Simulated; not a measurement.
## One structure type, several compounds

Theory: DFT, PBEsol, all-electron LAPW, scalar-relativistic.

All compounds have space group Fm-3m with 2 atoms in the primitive cell. V0, B0 and B0′ come from third-order Birch–Murnaghan fits to pressures at five volumes, with shape and internal coordinates held; prototypes and MP cells needn't be known phases. No run is spin-polarised.

Spin–orbit coupling is left out, though it moves levels of the heavy atoms by tenths of an eV or more.

NaH: Na 4a (0.000 0.000 0.000), H 4b (0.500 0.000 0.000); COD 9008680, reported; 9×9×9 mesh, smearing 0.03 eV; no spin
BaS: Ba 4a (0.000 0.000 0.000), S 4b (0.500 0.000 0.000); COD 9008600, reported; 8×8×8 mesh, smearing 0.02 eV; no spin
AgI: Ag 4a (0.000 0.000 0.000), I 4b (0.500 0.000 0.000); COD 1509386, reported; 8×8×8 mesh, smearing 0.01 eV; no spin
LuN: Lu 4a (0.000 0.000 0.000), N 4b (0.500 0.000 0.000); MP-relaxed cell mp-1102; 12×12×12 mesh, smearing 0.05 eV; no spin
ScAs: Sc 4a (0.000 0.000 0.000), As 4b (0.500 0.000 0.000); MP-relaxed cell mp-2052; 10×10×10 mesh, smearing 0.05 eV; no spin
TePb: Te 4b (0.500 0.000 0.000), Pb 4a (0.000 0.000 0.000); COD 9008696, reported; 10×10×10 mesh, smearing 0.03 eV; no spin

```json
{"compound": "NaH", "V0 (Å³/atom)": "?", "B0 (GPa)": "24", "B0′": "3.7"}
{"compound": "BaS", "V0 (Å³/atom)": "31.73", "B0 (GPa)": "46", "B0′": "4.5"}
{"compound": "AgI", "V0 (Å³/atom)": "26.81", "B0 (GPa)": "47", "B0′": "5.5"}
{"compound": "LuN", "V0 (Å³/atom)": "12.99", "B0 (GPa)": "?", "B0′": "4.1"}
{"compound": "ScAs", "V0 (Å³/atom)": "?", "B0 (GPa)": "92", "B0′": "4.0"}
{"compound": "TePb", "V0 (Å³/atom)": "33.44", "B0 (GPa)": "45", "B0′": "4.5"}
```

Fill in "B0 (GPa)" for the row "LuN".

183.

Give the missing entry: row "NaH", column "V0 (Å³/atom)".

13.75.

Fill in "V0 (Å³/atom)" for the row "ScAs".

19.79.

Run times: 50 timed runs behind this (inputs of 2 atoms) took 2.4 to 29 s of wall time each (median 11 s), on one thread of various Arm Neoverse and Intel Xeon processors (where recorded). Launch command of the longest: `dft run input.yaml --threads 1 --pin off --max-ram 2048MiB --backend cpu --events-out ev --progress --plain --runs-dir out`. Some hosts were shared, and the program was a development build.
